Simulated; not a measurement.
One structure type (F-43m), one member withheld

The calculation used DFT, LDA, all-electron LAPW, scalar-relativistic.

All cells have space group F-43m and are held fixed (conventional cell and sites). Prototypes and MP cells are computed structures that needn't be known or stable phases of these compounds. Gaps are the smallest over the k mesh and a high-symmetry path; Bader charges come from PAW runs of the same cells. Semilocal functionals give too small gaps and can close them; gaps under 0.4 eV may also close off the mesh. Rows with a moment start ferromagnetic; other orders may lie lower, and can open a gap.

BeSe: a = 5.07 Å, b = 5.07 Å, c = 5.07 Å; Be 4a (0.000 0.000 0.000), Se 4c (0.250 0.250 0.250); 10×10×10 mesh, smearing 0.02 eV, COD 9008837, reported, may be off
MnSe: a = 5.92 Å, b = 5.92 Å, c = 5.92 Å; Mn 4a (0.000 0.000 0.000), Se 4c (0.250 0.250 0.250); 10×10×10 mesh, smearing 0.08 eV, MP-relaxed cell mp-2293
ZnSe: a = 5.67 Å, b = 5.67 Å, c = 5.67 Å; Zn 4a (0.000 0.000 0.000), Se 4c (0.250 0.250 0.250); 8×8×8 mesh, smearing 0.03 eV, COD 9008857, reported

```csv
compound,P (GPa),gap (eV),cell moment (μB),Bader charges (e)
MnSe,-5.0,none,4.9,"Mn +0.96, Se -0.96"
ZnSe,-3.4,1.03,unpolarised run,"Zn +0.68, Se -0.68"
```

Problem. Predict the row of BeSe (no spin polarisation).

Solution. P (GPa): 0.6, gap (eV): 2.39, Bader charges (e): Be +1.55, Se -1.55.

Timing: 6 timed runs behind this (inputs of 2 atoms) took 8.5 to 95 s of wall time each (median 17 s), on one thread of Intel Xeon 6975P-C (Granite Rapids) or Intel Xeon Platinum 8488C (Sapphire Rapids), where recorded. Launch command: `dft run input.yaml --threads 1 --pin off --max-ram 3072MiB --backend cpu --events-out ev --progress --plain --runs-dir out`. Some hosts were shared with other jobs. The program was a development build.
